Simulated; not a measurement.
The system is TlCoF3.

```xyz
5
Lattice="4.2003 0.0000 0.0000 0.0000 4.2003 0.0000 0.0000 0.0000 4.2003" Properties=species:S:1:pos:R:3 pbc="T T T"
Tl    0.0000    0.0000    0.0000
Co    2.1002    2.1002    2.1002
F     2.1002    2.1002    0.0000
F     2.1002    0.0000    2.1002
F     0.0000    2.1002    2.1002
```

The cell comes from a database or a generator and needn't be the stable form of this composition.

Base run:

| Property | Result |
| --- | --- |
| Program | unnamed code |
| Functional | PBE |
| Potentials or basis | built-in PAW |
| Cutoff | 420 eV (not typed: the program's choice for these potentials) |
| k mesh | 5 × 5 × 5 |
| Occupations | fermi-dirac, width 0.05 eV |
| Spin | collinear spin, ferromagnetic start |
| Starting moments | [0.0, 2.0, 0.0, 0.0, 0.0] μB |
| Fixed moment | 2 μB |

Its results: pressure -3.0 GPa; site moments Tl +0.00; Co +1.82; F +0.02 μB.

Task: The run is repeated on the same cell with these changes: fixed moment from 2 μB to 0.5 μB; moments at the start from [0.0, 2.0, 0.0, 0.0, 0.0] to [0.0, 0.5, 0.0, 0.0, 0.0]. What comes out?

Result: Pressure -4.4 GPa; site moments Tl -0.00; Co +0.49; F -0.01 μB.

Caveats: the total moment is fixed, so each spin has its own Fermi level; a cell with one magnetic atom can't hold antiferromagnetic order, which such compounds often take; the thresholds are loose for stress.

Time and hardware: of two timed runs behind this (PBE single point; inputs of 5 atoms), the shorter took 1.6 s of wall time and the longer 1.9 s, on 2 threads of Intel Xeon 6975P-C (Granite Rapids). Launch command: `dft run input.yaml --threads 2 --pin off --max-ram 5632MiB --backend cpu --events-out ev --progress --plain --runs-dir out`. The hosts were shared, and the program was a development build.
